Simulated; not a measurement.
Notes on TiAs

```xyz
8
Lattice="1.8454 3.1963 0.0000 -1.8454 3.1963 0.0000 0.0000 0.0000 12.4375" Properties=species:S:1:pos:R:3 pbc="T T T"
As    0.0000    0.0000    0.0000
As    0.0000    0.0000    6.2187
As   -0.0002    2.1310    9.3281
As   -0.0002    4.2617    3.1094
Ti   -0.0002    2.1310    1.5547
Ti   -0.0002    4.2617    7.7734
Ti   -0.0002    2.1310    4.6641
Ti    0.0000    4.2620   10.8828
```

Method: PBE, no spin polarisation; PAW, plane waves to 420 eV, 11×11×3 Γ-centred mesh, fermi-dirac occupations (width 0.1 eV), atoms fixed.

- Electronic structure: It is a metal, with about 5.3 states/eV a cell as the mean within 0.25 eV of the Fermi level, mostly Ti d (91 %).
- Contacts: As–Ti at 2.64 Å: least valence density 0.30 e/Å³ and ELF 0.24 there. Ti–Ti at 3.11 Å: least valence density 0.18 e/Å³ and ELF 0.33 there. Both are smooth PAW fields, read partly inside the augmentation spheres.
- Formation energy: -0.89 eV an atom against the elements' usual phases (free molecules for gases, crystals otherwise, with no correction for O₂ or N₂), so it is bound against them; other compounds may still compete. Relaxing would lower it.
- Forces: The largest is on Ti5 (and as large on other atoms): 0.77 eV/Å, components (0.00, 0.00, -0.77). It makes 126° with the line to a nearest neighbour, As4 at 2.64 Å.

Origin: a database entry at a rescaled volume. Caveats: many states at the Fermi level without spin polarisation, so a magnetic state may lie lower.

Run time: the run behind this (8 atoms in its input) took 93 s on one thread (processor not recorded). The program was a development build.
